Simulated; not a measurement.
# CrB under pressure: fit and missing row

CrB, Cmcm, a = 2.893 Å, b = 7.773 Å, c = 2.894 Å. The structure is a COD entry; whether it is the stable form wasn't checked. The program: PBEsol, PAW, 420 eV, Γ-centred 16×16×14 mesh on 4 atoms, Gaussian smearing 0.10 eV; no spin polarisation. Cell and atoms are relaxed at each pressure, and no other structure is tried, so the rows at high pressure may lie past a change of phase.

| V (Å³/atom) | P (GPa) |
| --- | --- |
| ? | 60.02 |
| 7.512 | 30.03 |
| 7.793 | 15.00 |
| 7.943 | 7.99 |
| 8.060 | 3.03 |
| 8.135 | -0.03 |
| 8.213 | -3.02 |

Q: Take V0 = 8.135 Å³/atom, count pressures from its P0 = -0.03 GPa, fit the third-order Birch–Murnaghan form to the other rows, and predict the missing volume.

A: With the Eulerian strain f = ½[(V0/V)^(2/3) − 1] and y = (P − P0)/[3f(1 + 2f)^(5/2)], the form is the line y = B0 + 1.5 B0 (B0′ − 4) f. Rows (f, y): 0.02728, 321.6; 0.01452, 321.2; 0.00803, 319.9; 0.00310, 324.0; -0.00317, 319.4. Means f = 0.009952, y = 321.22; Σ(Δf)² = 0.0005440, ΣΔfΔy = 0.01386; the slope is their ratio. y = 321.0 + 25.49 f GPa, so B0 = 321.0 GPa and B0′ = 4 + 2 × (25.49)/(3 × 321.0) = 4.05. P = 60.02 GPa is met at f = 0.04914 (y = 322.25), so V = V0 (1 + 2f)^(−3/2) = 7.068 Å³/atom. The run gave 7.068 Å³/atom, the same to the digits shown. The form still works here, 91 % of the fitted range beyond its end.

Spin polarisation was left out, and a magnetic state may lie lower. The mesh isn't the same in all rows (16×16×14, 16×16×16).

Timing: 7 of the runs behind this (inputs of 4 atoms) needed 88 s to 3.1 min of wall time each (median 1.9 min), on one thread of Arm Neoverse V1. Among them: PBEsol cell relaxation, 88 s. Launch command: `dft run input.yaml --threads 1 --pin off --max-ram 2560MiB --backend cpu --events-out ev --progress --plain --runs-dir out`. The hosts were shared, so the times are rough. The program was a development build.
